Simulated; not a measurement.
**Calculated electrostatic potentials at the S nuclei for Li6PS5I**

Cell: a computed structure from the Materials Project (it need not be an observed phase), atoms as given.

Space group F-43m (No. 216); a = 10.3530 Å.

```
site  Wyckoff  site symmetry       x       y       z
  Li      24g           2.mm  0.7500  0.2500  0.9767
   P       4b           -43m  0.5000  0.5000  0.5000
  S8      16e            .3m  0.6148  0.6148  0.6148
 S12       4c           -43m  0.7500  0.2500  0.7500
   I       4a           -43m  0.0000  0.0000  0.0000
```

One atom of each set is listed; the run and its k-mesh use a cell of 13 atoms with edges of 7.32, 7.32, 7.32 Å.

The numbers come from a DFT calculation (PBE, plane waves and PAW, scalar-relativistic, 420 eV cutoff, Γ-centred 5×5×5 k-points, Fermi–Dirac smearing 0.02 eV).

The potential at a nucleus is that of all electrons and the other nuclei. A higher potential binds the core electrons more strongly, so differences between sites of one element are the initial-state part of core-level shifts.

Q: Rank the S sites by the potential at the nucleus, lowest first, and give each against the lowest.
A. S12: 6 Li at 2.35 Å
B. S8: 1 P at 2.06 Å, 3 Li at 2.44 Å

A: A (0.00 V), B (1.34 V).

The run behind this (13 atoms in its input) needed 15 s of wall time on one thread of Arm Neoverse V2. Launch command: `dft run input.yaml --threads 1 --pin off --max-ram 2560MiB --backend cpu --events-out ev --progress --plain --runs-dir out`. The host was shared, so the time is rough. The program was a development build.
